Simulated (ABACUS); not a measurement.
Cu3N:

```
Cu N
1.0
     3.80700    0.00000    0.00000
     0.00000    3.80700    0.00000
     0.00000    0.00000    3.80700
Cu N
3 1
Cartesian
  0.0000 0.0000 1.9035
  0.0000 1.9035 0.0000
  1.9035 0.0000 0.0000
  0.0000 0.0000 0.0000
```

- Program: ABACUS 3.10.1
- Task: single point
- Functional: PBE
- Potentials or basis: PseudoDojo NC SR 0.4.1 PBE standard
- Cutoff: 1252 eV
- Density cutoff: 5007 eV
- Basis: plane waves
- k mesh: 7 × 7 × 7
- Occupations: fermi-dirac, width 0.05 eV
- Spin: no spin polarisation

On this cell: largest force zero by symmetry; band gap on the k mesh 0.97 eV, indirect (least direct gap 1.34 eV).

The same run follows on a disturbed copy (atoms moved at random, drawn with an rms of 0.05 Å):

```
Cu N
1.0
     3.80700    0.00000    0.00000
     0.00000    3.80700    0.00000
     0.00000    0.00000    3.80700
Cu N
3 1
Cartesian
  0.0187 0.0096 1.8919
  -0.0250 1.8964 0.0013
  1.9043 0.0083 -0.0255
  -0.0127 0.0083 0.0475
```

Task: What does the disturbed cell give?

Result: The energy moves by +9.2 meV/atom; largest force 1.123 eV/Å; band gap on the k mesh 0.96 eV, indirect (least direct gap 1.33 eV).

Forces on the atoms (eV/Å):
```
Cu  -0.040 -0.032  1.051
Cu   0.057  0.331 -0.024
Cu  -0.250 -0.029  0.039
N    0.233 -0.270 -1.065
```

Caveats: an odd mesh through Γ misses points on the zone boundary, where band edges often lie.

Of two timed runs behind this (PBE single point; inputs of 4 atoms), the shorter needed 8 s of wall time and the longer 74 s, on 4 MPI ranks of AMD EPYC 9R45 (Zen 5). Launch command: `OMP_NUM_THREADS=1 mpirun -np 4 abacus > log`. The hosts were shared, so the times are rough.
